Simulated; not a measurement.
A relaxation computed with an electronic-structure code, from input to last step.

```yaml
crystal:
  lattice:
    - [3.8739111848, 0.0, 0.0]
    - [-1.9369555924, 3.3549054981, 0.0]
    - [0.0, 0.0, 4.8520643424]
  atoms:
    - { symbol: Ni, position: [0.6666666667, 0.3333333333, 0.25] }
    - { symbol: Ni, position: [0.3333333333, 0.6666666667, 0.75] }
    - { symbol: Ni, position: [0.0, 0.0, 0.0] }
    - { symbol: Ni, position: [0.0, 0.0, 0.5] }
    - { symbol: Ge, position: [0.6666666667, 0.3333333333, 0.75] }
    - { symbol: Ge, position: [0.3333333333, 0.6666666667, 0.25] }
basis:
  ecutwfc: 420
kpoints:
  mp_grid: { grid: [12, 12, 8] }
hamiltonian:
  xc: pbe
scf:
  occupations: { method: gaussian, width: 0.1 }
output:
  forces: true
  stress: true
  eigenvalues: true
relax:
  adjacent_minimum: "off"
  f_tol: 0.01
  max_steps: 30
  cell: { stress_tol: 0.1, fix: [volume] }
```

```bash
dft run input.yaml --threads 1 --pin off --max-ram 2560MiB --backend cpu --events-out ev --progress --plain --runs-dir out
```

The calculation used an electronic-structure code, DFT PBE, scalar-relativistic, plane waves, PAW.

The volume is held at 0.88 times that of the relaxed cell.

Of 4 frames 3 are shown, positions in Å and forces in eV/Å; the SCF threshold varies from step to step. Steps run on the plane waves of an earlier cell, with a Pulay correction in the pressure. The basis is chosen afresh for the last frame, the zero of the energies, and at times for earlier ones too; energy and pressure step there, also at an unchanged geometry. Spin polarisation was left out; whether the Ni atoms would carry moments isn't shown by this run.

```xyz
6
Lattice="3.8739 0.0000 0.0000 -1.9370 3.3549 0.0000 0.0000 0.0000 4.8521" Properties=species:S:1:pos:R:3:forces:R:3 pbc="T T T" step=1 free_energy_over_end_meV_per_atom=0.07 pressure_GPa=30.52
Ni    1.9370    1.1183    1.2130    0.0000    0.0000    0.0000
Ni    0.0000    2.2366    3.6390    0.0000    0.0000    0.0000
Ni    0.0000    0.0000    0.0000    0.0000    0.0000    0.0000
Ni    0.0000    0.0000    2.4260    0.0000    0.0000    0.0000
Ge    1.9370    1.1183    3.6390    0.0000    0.0000    0.0000
Ge    0.0000    2.2366    1.2130    0.0000    0.0000    0.0000
6
Lattice="3.8757 0.0000 0.0000 -1.9378 3.3564 0.0000 0.0000 0.0000 4.8477" Properties=species:S:1:pos:R:3:forces:R:3 pbc="T T T" step=2 free_energy_over_end_meV_per_atom=0.02 pressure_GPa=30.49
Ni    1.9378    1.1188    1.2119    0.0000    0.0000    0.0000
Ni    0.0000    2.2376    3.6358    0.0000    0.0000    0.0000
Ni    0.0000    0.0000    0.0000    0.0000    0.0000    0.0000
Ni    0.0000    0.0000    2.4238    0.0000    0.0000    0.0000
Ge    1.9378    1.1188    3.6358    0.0000    0.0000    0.0000
Ge    0.0000    2.2376    1.2119    0.0000    0.0000    0.0000
6
Lattice="3.8779 0.0000 0.0000 -1.9390 3.3584 0.0000 0.0000 0.0000 4.8420" Properties=species:S:1:pos:R:3:forces:R:3 pbc="T T T" step=4 free_energy_over_end_meV_per_atom=0.00 pressure_GPa=30.45
Ni    1.9390    1.1195    1.2105    0.0000    0.0000    0.0000
Ni    0.0000    2.2389    3.6315    0.0000    0.0000    0.0000
Ni    0.0000    0.0000    0.0000    0.0000    0.0000    0.0000
Ni    0.0000    0.0000    2.4210    0.0000    0.0000    0.0000
Ge    1.9390    1.1195    3.6315    0.0000    0.0000    0.0000
Ge    0.0000    2.2389    1.2105    0.0000    0.0000    0.0000
```

It took 73 s on 1 thread of Intel(R) Xeon(R) Platinum 8375C CPU @ 2.90GHz (Ice Lake) (shared host), peak memory 0.62 GiB.